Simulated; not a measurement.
The system is ZrSnTe.

```
CELL_PARAMETERS angstrom
4.09708 0.00000 0.00000
0.00000 4.09708 0.00000
0.00000 0.00000 8.78584
ATOMIC_POSITIONS crystal
Te 0.00000 0.50000 0.38059
Te 0.50000 0.00000 0.61941
Sn 0.50000 0.50000 0.00000
Sn 0.00000 0.00000 0.00000
Zr 0.00000 0.50000 0.73643
Zr 0.50000 0.00000 0.26357
```

The cell comes from a database or a generator and needn't be the stable form of this composition.

```yaml
Program: an electronic-structure code
Task: relaxation of cell and atoms
Functional: LDA
Potentials_or_basis: built-in PAW
Cutoff: "420 eV (not typed: the program's choice for these potentials)"
k_mesh: 5 × 5 × 3
Occupations: fermi-dirac, width 0.05 eV
Spin: no spin polarisation
Hubbard_terms: Zr d U = 8 eV
```

At the start: volume 24.58 Å³/atom.

Problem. How do energy, volume and symmetry change on relaxing?

Solution. It ends after 5 steps and the volume is 25.33 Å³/atom (+3.1 %); space group P4/nmm (No. 129, to 0.05 Å).

The path:
| step | energy change (eV) | largest force (eV/Å) | volume (Å³) |
| --- | --- | --- | --- |
| 1 | 0.0000 | 0.4386 | 147.48 |
| 2 | -0.0478 | 0.0379 | 152.00 |
| 3 | -0.0479 | 0.0451 | 152.03 |
| 4 | -0.0481 | 0.0060 | 152.00 |
| 5 | -0.0491 | 0.0061 | 152.00 |

Final structure:
```
CELL_PARAMETERS angstrom
4.14651 0.00000 0.00000
0.00000 4.14651 0.00000
0.00000 0.00000 8.84037
ATOMIC_POSITIONS crystal
Te 0.00000 0.50000 0.37953
Te 0.50000 0.00000 0.62047
Sn 0.50000 0.50000 0.00000
Sn 0.00000 0.00000 0.00000
Zr 0.00000 0.50000 0.74108
Zr 0.50000 0.00000 0.25892
```

Caveat: the plane-wave basis is chosen anew once the cell has moved, so the energies of steps on either side of that aren't comparable; the PAW data sets come from PBE, with cores solved anew for the run's functional, which leaves a small shift of forces and pressure; the U is typed as a test and isn't derived for this compound.

Cost: the LDA+U cell relaxation behind this (6 atoms in its input) took 28 s of wall time on 2 threads of Arm Neoverse V1, with a peak memory of 0.55 GiB. The command was `dft run input.yaml --threads 2 --pin off --max-ram 5632MiB --backend cpu --events-out ev --progress --plain --runs-dir out`. The host was shared with other jobs. The program was a development build.
